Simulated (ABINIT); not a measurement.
# CaF2 (Pmc2_1) in ABINIT: notebook, part 2 of 2

ABINIT 10.8.3 (patched build).

## 3. Band structure, PBEsol

The input, run.abi:

```
ndtset 2

pp_dirpath "./"
pseudos "Ca.GGA_PBE-JTH.xml, F.GGA_PBE-JTH.xml"

acell 3.532502 4.167439 5.977778 Angstrom
rprim
     1.0000000000     0.0000000000     0.0000000000
     0.0000000000     1.0000000000     0.0000000000
     0.0000000000     0.0000000000     1.0000000000
ntypat 2
znucl 20 9
natom 6
typat 1 1 2 2 2 2
xcart
     0.0000000000     6.7336570757     2.2808600009
     0.0000000000     1.1416612754     7.9290416278
     3.3377306573     7.1694141907     5.4231693673
     0.0000000000     2.8888242775     3.9651138730
     0.0000000000     4.9864940735     9.6132954999
     3.3377306573     0.7059041604    11.0713509942
chkprim 0
chksymtnons 0
tolsym 1.0e-6

ecut 625.861884 eV
pawecutdg 45.0
pawxcdev 0

ixc -116133

occopt 3
tsmear 0.05 eV

nstep 100

iomode 3
prtwf 0
prteig 0
prtebands 0
prtden1 1
prtvha1 1
prtvclmb1 1
prtpot1 1

kptopt1 1
ngkpt1 8 7 5
nshiftk1 1
shiftk1 0.0 0.0 0.0
nband1 29
tolvrs1 1.0e-9

iscf2 -2
getden2 1
nband2 35
nbdbuf2 4
tolwfr2 1.0e-11
kptopt2 -9
ndivsm2 6
prteig2 1
prtvol2 -3
kptbounds2
     0.0000000000     0.0000000000     0.0000000000
     0.5000000000     0.0000000000     0.0000000000
     0.5000000000     0.5000000000     0.0000000000
     0.0000000000     0.5000000000     0.0000000000
     0.0000000000     0.0000000000     0.0000000000
     0.0000000000     0.0000000000     0.5000000000
     0.5000000000     0.0000000000     0.5000000000
     0.5000000000     0.5000000000     0.5000000000
     0.0000000000     0.5000000000     0.5000000000
     0.0000000000     0.0000000000     0.5000000000
```

Potentials or basis: JTH PAW PBE v2.0.

Launch:

```bash
$ abinit run.abi > log 2>&1
```

run.abo:

```text
.Version 10.8.3 of ABINIT
 DATASET    1 : space group Pm c 2_1 (# 26); Bravais oP (primitive ortho.)
================================================================================
 Values of the parameters that define the memory need for DATASET  1.
     intxc =       0    ionmov =       0      iscf =      17    lmnmax =      18
     lnmax =       6     mgfft =      50  mpssoang =       3    mqgrid =    3412
     natom =       6  nloc_mem =       2    nspden =       1   nspinor =       1
    nsppol =       1      nsym =       4    n1xccc =       1    ntypat =       2
    occopt =       3   xclevel =       2
       mpw =        3148          nfft =       54000          nkpt =          60
 PAW method is used; the additional fine FFT grid is defined by:
   mgfftf=        72    nfftf =    155520
================================================================================
================================================================================

 DATASET    2 : space group Pm c 2_1 (# 26); Bravais oP (primitive ortho.)
================================================================================
 Values of the parameters that define the memory need for DATASET  2.
     intxc =       0    ionmov =       0      iscf =      -2    lmnmax =      18
     lnmax =       6     mgfft =      50  mpssoang =       3    mqgrid =    3412
[... 1910 lines left out ...]
  -0.05899   -0.05899   -0.04488   -0.04488   -0.00842   -0.00842   -0.00793   -0.00793
   0.27301    0.27301    0.31346    0.31346    0.34117    0.34117    0.34674    0.34674
   0.36731    0.36731    0.39507
 kpt#  83, nband= 35, wtk=  1.00000, kpt=  0.0000  0.0000  0.5000 (reduced coord)
  -1.33691   -1.33691   -0.73500   -0.73500   -0.70966   -0.70966   -0.64031   -0.64031
  -0.63888   -0.63888   -0.62701   -0.62701   -0.06841   -0.06841   -0.05966   -0.05966
  -0.05936   -0.05936   -0.04526   -0.04526   -0.00820   -0.00820   -0.00749   -0.00749
   0.27271    0.27271    0.31373    0.31373    0.34058    0.34058    0.34667    0.34667
   0.36724    0.36725    0.39526

== END DATASET(S) ==============================================================
================================================================================

 -outvars: echo values of variables after computation  --------
            acell      6.6754613192E+00  7.8753183564E+00  1.1296363261E+01 Bohr
           etotal1    -1.7173679774E+02
            fcart1    -0.0000000000E+00  4.3048474422E-04  2.7481054491E-04
                      -0.0000000000E+00 -4.3048474422E-04  2.7481054491E-04
                      -0.0000000000E+00  2.1520921588E-03 -8.0071865731E-04
                      -0.0000000000E+00 -9.0986753749E-04  5.2590811240E-04
                      -0.0000000000E+00  9.0986753749E-04  5.2590811240E-04
                      -0.0000000000E+00 -2.1520921588E-03 -8.0071865731E-04
           strten1     1.0380409368E-04  1.3808677584E-04  1.3803528610E-04
                       0.0000000000E+00  0.0000000000E+00  0.0000000000E+00
           xangst      0.0000000000E+00  3.5632978681E+00  1.2069791309E+00
                       0.0000000000E+00  6.0414112910E-01  4.1958681309E+00
                       1.7662510000E+00  3.7938906027E+00  2.8698176361E+00
                       0.0000000000E+00  1.5286999729E+00  2.0982478968E+00
                       0.0000000000E+00  2.6387390242E+00  5.0871368968E+00
                       1.7662510000E+00  3.7354839451E-01  5.8587066361E+00
             xred      0.0000000000E+00  8.5503299942E-01  2.0191099952E-01
                       0.0000000000E+00  1.4496699990E-01  7.0191099952E-01
                       5.0000000000E-01  9.1036499938E-01  4.8008099934E-01
                       0.0000000000E+00  3.6681999975E-01  3.5100799942E-01
                       0.0000000000E+00  6.3317999957E-01  8.5100799942E-01
                       5.0000000000E-01  8.9634999939E-02  9.8008099934E-01
 Calculation completed.
```

Wall time 6.7 min (1 thread of Arm Neoverse V2, shared host); peak memory 0.28 GiB.

What came out:

```
Free energy                                           : -4673.1963 eV
Pressure                                              : -3.7 GPa
Largest force                                         : 0.118 eV/Å
Band gap on the k mesh                                : 6.16 eV, indirect (least direct gap 6.53 eV)
Band gap along the path                               : 6.14 eV, indirect (least direct gap 6.53 eV)
Valence electrons inside the program's atomic spheres : Ca 7.40; F 5.65, 5.66
```

Forces in eV/Å, atoms in the order of the input:
```
Ca   0.000  0.022  0.014
Ca   0.000 -0.022  0.014
F    0.000  0.111 -0.041
F    0.000 -0.047  0.027
F    0.000  0.047  0.027
F    0.000 -0.111 -0.041
```

Levels at the corners of the path, in eV from the valence-band top:
| point | band 21 | band 22 | band 23 | band 24 | band 25 | band 26 | band 27 | band 28 |
| --- | --- | --- | --- | --- | --- | --- | --- | --- |
| Γ | -0.44 | -0.44 | -0.41 | -0.39 | 6.14 | 7.04 | 8.32 | 8.64 |
| X | -1.01 | -0.86 | -0.74 | -0.46 | 7.94 | 8.08 | 8.34 | 8.72 |
| S | -0.95 | -0.85 | -0.29 | 0.00 | 7.71 | 8.28 | 8.29 | 8.75 |
| Y | -0.92 | -0.79 | -0.52 | -0.51 | 6.74 | 7.67 | 7.92 | 8.62 |
| Γ | -0.44 | -0.44 | -0.41 | -0.39 | 6.14 | 7.04 | 8.32 | 8.64 |
| Z | -0.41 | -0.41 | -0.39 | -0.39 | 7.23 | 7.23 | 8.35 | 8.35 |
| U | -1.06 | -1.06 | -0.61 | -0.61 | 8.02 | 8.02 | 8.87 | 8.87 |
| R | -0.94 | -0.94 | -0.11 | -0.11 | 8.11 | 8.11 | 8.34 | 8.34 |
| T | -0.62 | -0.62 | -0.62 | -0.62 | 7.34 | 7.34 | 8.15 | 8.15 |
| Z | -0.41 | -0.41 | -0.39 | -0.39 | 7.23 | 7.23 | 8.35 | 8.35 |

Caveat: the PAW data sets were made with another functional, which shifts forces and pressure a little.
